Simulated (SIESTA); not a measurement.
# SnO2 (Cassiterite) (P4_2/mnm) in SIESTA: reference runs, part 2 of 2

SIESTA 5.4.2. Earlier steps stand in the parts before.

## (6) Single point, PBE, 11.68 Å³/atom

Input file SnO2.fdf:

```
SystemName                      Cassiterite
SystemLabel                     SnO2
NumberOfSpecies                 2
NumberOfAtoms                   6
%block ChemicalSpeciesLabel
  1  50 Sn
  2   8 O
%endblock ChemicalSpeciesLabel

LatticeConstant                 1.0 Ang
%block LatticeVectors
     4.7062003841     0.0000000000     0.0000000000
     0.0000000000     4.7062003841     0.0000000000
     0.0000000000     0.0000000000     3.1651134496
%endblock LatticeVectors
AtomicCoordinatesFormat         Fractional
%block AtomicCoordinatesAndAtomicSpecies
     0.5000000000     0.5000000000     0.5000000000  1  Sn
     0.0000000000     0.0000000000     0.0000000000  1  Sn
     0.8071000000     0.1929000000     0.5000000000  2  O
     0.6929000000     0.6929000000     0.0000000000  2  O
     0.1929000000     0.8071000000     0.5000000000  2  O
     0.3071000000     0.3071000000     0.0000000000  2  O
%endblock AtomicCoordinatesAndAtomicSpecies

%block kgrid.MonkhorstPack
    6   0   0  0.0
    0   6   0  0.0
    0   0   8  0.0
%endblock kgrid.MonkhorstPack
XC.Functional                   GGA
XC.Authors                      PBE
PAO.BasisSize                   DZP
PAO.EnergyShift                 0.003 Ry
Mesh.Cutoff                     800 Ry
OccupationFunction              FD
ElectronicTemperature           0.05 eV
MaxSCFIterations                120
SCF.MustConverge                false
SCF.Mixer.Method                Pulay
SCF.Mixer.Weight                0.25
SCF.Mixer.History               8
SCF.DM.Tolerance                5.0e-05
SCF.H.Tolerance                 1.0e-03 eV
WriteForces                     true
Charge.Mulliken                 end
%block PAO.Basis
  Sn 4
  n=5 0 2
    6.432 0.000
  n=5 1 2
    8.686 0.000
  n=4 2 2
    3.759 0.000
  n=5 2 1
    8.686
%endblock PAO.Basis
```

Potentials or basis: PseudoDojo 0.4 standard (PBE files), DZP (energy shift 0.003 Ry; two zetas on semicore shells).

Launch:

```
siesta SnO2.fdf > SnO2.out 2>&1
```

It converged, with:

```yaml
Free_energy: -6087.0921 eV
Pressure: 23.2 GPa
Largest_force: 0.387 eV/Å
Band_gap_on_the_k_mesh: 1.25 eV, direct
```

Caveat: spin-orbit coupling is left out, which moves the levels of the heavy elements; the basis of atomic orbitals isn't converged, which shifts pressures, moduli and gaps.

## (7) Single point, PBE, 12.16 Å³/atom

SnO2.fdf: that of step 6 with these lines changed.

```diff
@@ -11,5 +11,5 @@
 %block LatticeVectors
-     4.7062003841     0.0000000000     0.0000000000
-     0.0000000000     4.7062003841     0.0000000000
-     0.0000000000     0.0000000000     3.1651134496
+     4.7693783979     0.0000000000     0.0000000000
+     0.0000000000     4.7693783979     0.0000000000
+     0.0000000000     0.0000000000     3.2076032640
 %endblock LatticeVectors
```

Launch:

```
siesta SnO2.fdf > SnO2.out 2>&1
```

The run converged. Its results:

- Free energy: -6087.4115 eV
- Pressure: 13.0 GPa
- Largest force: 0.202 eV/Å
- Band gap on the k mesh: 0.79 eV, direct

Caveat: spin-orbit coupling is left out, which moves the levels of the heavy elements; the basis of atomic orbitals isn't converged, which shifts pressures, moduli and gaps.

## (8) Single point, PBE, 12.40 Å³/atom

SnO2.fdf: that of step 7 with these lines changed.

```diff
@@ -11,5 +11,5 @@
 %block LatticeVectors
-     4.7693783979     0.0000000000     0.0000000000
-     0.0000000000     4.7693783979     0.0000000000
-     0.0000000000     0.0000000000     3.2076032640
+     4.8003492553     0.0000000000     0.0000000000
+     0.0000000000     4.8003492553     0.0000000000
+     0.0000000000     0.0000000000     3.2284324403
 %endblock LatticeVectors
```

Launch:

```
siesta SnO2.fdf > SnO2.out 2>&1
```

Results (log left out):

```
Free energy            : -6087.5081 eV
Pressure               : 8.7 GPa
Largest force          : 0.120 eV/Å
Band gap on the k mesh : 0.57 eV, direct
```

Caveat: spin-orbit coupling is left out, which moves the levels of the heavy elements; the basis of atomic orbitals isn't converged, which shifts pressures, moduli and gaps.

## (9) Single point, PBE, 12.64 Å³/atom

SnO2.fdf: that of step 8 with these lines changed.

```diff
@@ -11,5 +11,5 @@
 %block LatticeVectors
-     4.8003492553     0.0000000000     0.0000000000
-     0.0000000000     4.8003492553     0.0000000000
-     0.0000000000     0.0000000000     3.2284324403
+     4.8309255526     0.0000000000     0.0000000000
+     0.0000000000     4.8309255526     0.0000000000
+     0.0000000000     0.0000000000     3.2489962586
 %endblock LatticeVectors
```

Potentials or basis: PseudoDojo 0.4 standard (PBE files), DZP (energy shift 0.003 Ry; two zetas on semicore shells).

Launch:

```
siesta < SnO2.fdf > SnO2.out 2>&1
```

The run converged. Its results:

```
Free energy            : -6087.5679 eV
Pressure               : 4.8 GPa
Largest force          : 0.045 eV/Å
Band gap on the k mesh : 0.37 eV, direct
```

Caveat: spin-orbit coupling is left out, which moves the levels of the heavy elements; the basis of atomic orbitals isn't converged, which shifts pressures, moduli and gaps.

## (10) Equation of state, PBE

This step only gathers the single runs of the series.

What came out:

| Property | Result |
| --- | --- |
| Equilibrium volume | 12.97 Å³/atom (rough: see the caveat) |
| Bulk modulus at fixed shape and positions | 174 GPa (rough) |

Energy against volume, from the lowest point:
```csv
volume (Å³/atom),energy (meV/atom)
11.207,166.31
11.445,118.18
11.684,79.30
11.922,48.84
12.161,26.07
12.399,9.98
12.637,0.00
```

Caveat: the minimum lies near or beyond the end of the volumes run; the cell was scaled at fixed shape and fractional positions, which overstates the stiffness of a crystal with free parameters, most of all of layers and chains; the basis of atomic orbitals isn't converged, which shifts pressures, moduli and gaps.

## (11) Overview

| task | cell | gap on the mesh (eV) | pressure (GPa) | largest force (eV/Å) |
| --- | --- | --- | --- | --- |
| single point | as given | 1.02 | 17.8 | 0.29 |
| single point | atoms moved at random, drawn with an rms of 0.05 Å | 0.90 | 17.8 | 1.92 |
| equation of state | as given | - | - | - |

Alike in all rows: level PBE; potentials or basis PseudoDojo 0.4 standard (PBE files), DZP (energy shift 0.003 Ry; two zetas on semicore shells); no spin polarisation; k mesh 6 × 6 × 8; smearing fermi-dirac 0.05 eV; grid cutoff 800 Ry; energy shift 0.003 Ry.

Caveats: the basis of atomic orbitals isn't converged, which shifts pressures, moduli and gaps; spin-orbit coupling is left out, which moves the levels of the heavy elements (some runs); so large a pressure means that the cell lies far from this level's equilibrium, or that cutoff or potentials fall short (some runs); the minimum lies near or beyond the end of the volumes run (some runs); the cell was scaled at fixed shape and fractional positions, which overstates the stiffness of a crystal with free parameters, most of all of layers and chains (some runs).

Absolute energies hang on the potentials; compare differences alone.
